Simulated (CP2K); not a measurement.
**YCu under changes of volume**

One of the cells (20.677 Å³/atom); the others are scaled copies at fixed shape and fractional positions:

```
Y Cu
1.0
     3.45812    0.00000    0.00000
     0.00000    3.45812    0.00000
     0.00000    0.00000    3.45812
Y Cu
1 1
Cartesian
  0.0000 0.0000 0.0000
  1.7291 1.7291 1.7291
```

The cell comes from a database or a generator and needn't be the stable form of this composition.

```yaml
Program: CP2K 2026.2
Functional: PBE
Potentials_or_basis: POTENTIAL_UZH Y GTH-PBE-q11, Cu GTH-PBE-q11; TZVP-MOLOPT-PBE-GTH basis
Density_cutoff: 6123 eV
k_mesh: 8 × 8 × 8
Occupations: fermi-dirac, width 0.05 eV
Spin: no spin polarisation
```

| volume (Å³/atom) | energy over the lowest point (meV/atom) | pressure (GPa) |
| --- | --- | --- |
| 19.436 | ? | ? |
| 19.850 | 17.81 | 4.9 |
| 20.264 | 7.67 | 3.1 |
| 20.677 | 1.87 | 1.5 |
| 21.091 | 0.00 | 0.0 |
| 21.504 | 1.68 | -1.3 |
| 21.918 | 6.59 | -2.5 |

Q: What does the run at 19.436 Å³/atom give?

A: Energy over the lowest point 32.73 meV/atom; pressure 6.8 GPa.

Worked out: A Birch-Murnaghan fit of order 3 (a polynomial in V^(-2/3)) to the other rows has its minimum at 21.10 Å³/atom with B0 = V·E''(V) = 70 GPa and B' = 4.0. It gives 32.76 meV/atom at 19.436 Å³/atom, against the run's 32.73, and -dE/dV = 6.8 GPa, against 6.8.

Energies are extrapolated to zero smearing.

Caveats: the basis of atomic orbitals isn't converged, which shifts pressures, moduli and gaps.

Run times: 7 timed runs behind this (PBE single point; inputs of 2 atoms) took 77 s to 1.8 min of wall time each (median 87 s), on one thread of Arm Neoverse V2. Launch command: `OMP_NUM_THREADS=1 cp2k.psmp -i ycu_eos.inp -o ycu_eos.out`. The hosts were shared with other jobs.
